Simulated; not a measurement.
# CuBiP₂Se₆ — field gradients at the nuclei

The cell is a refined structure from the COD, its atoms then relaxed with PBE in this cell.

Space group P-31c (No. 163); a = 6.5410, c = 13.2630 Å, γ = 120.00°.

| site | Wyckoff | site symmetry | x | y | z |
| --- | --- | --- | --- | --- | --- |
| Cu | 2a | 3.2 | 0.0000 | 0.0000 | 0.7500 |
| Bi | 2d | 3.2 | 0.3333 | 0.6667 | 0.7500 |
| P | 4f | 3.. | 0.6667 | 0.3333 | 0.6640 |
| Se | 12i | 1 | 0.3227 | 0.2940 | 0.6188 |

One atom of each set is listed.

Method: Kohn–Sham DFT, PBE, plane waves and PAW, scalar-relativistic, 420 eV cutoff, Γ-centred 5×5×2 k-points, Fermi–Dirac smearing 0.02 eV.

V_zz is the principal component of the electric field gradient with the largest magnitude, η = (V_xx − V_yy)/V_zz and C_Q = eQV_zz/h.

Cu-65: I = 3/2, Q = -204.0 mb; ²⁰⁹Bi: I = 9/2, Q = -516.0 mb. Nuclear quadrupole moments: year-2017 set (Pyykkö).

(1) What field gradients does the calculation give at each kind of site?

Results:

(1) 

```
site  atoms                                         first shell  V_zz (10²¹ V/m²)     η  C_Q (MHz)
  Cu      2                                      6 Se at 2.67 Å             -0.65  0.00       3.23
  Bi      2                                      6 Se at 2.97 Å              0.48  0.00      -5.94
   P      4                       3 Se at 2.22 Å, 1 P at 2.28 Å             -0.71  0.00          –
  Se     12  1 P at 2.22 Å, 1 Cu at 2.67 Å; also 1 Bi at 2.97 Å              40.9  0.40          –
```

An axis of threefold or higher order runs through Cu, Bi and P, so V_zz lies along it and η is zero. The structure holds P–P bonds (2.28 Å). At Se V_zz points along the shorter of its two bonds, to P (within 4°).

P, Se have no stable isotope with a ground-state quadrupole moment in the table, so no C_Q is given.

Spin–orbit coupling is left out, which by the program's warning shifts gradients at and beside heavy atoms such as Bi by some per cent, and by up to a factor of two. With a gap of 0.6 eV on this mesh, small gradients can still move by 0.1 × 10²¹ V/m² or more as the k-mesh gets denser.

The run behind this (20 atoms in its input) needed 1.7 min of wall time on one thread of Intel Xeon 6975P-C (Granite Rapids), with a peak memory of 1.3 GiB. Command: `dft run input.yaml --threads 1 --pin off --max-ram 3072MiB --backend cpu --events-out ev --progress --plain --runs-dir out`. The host was shared, so the time is rough. The program was a development build.
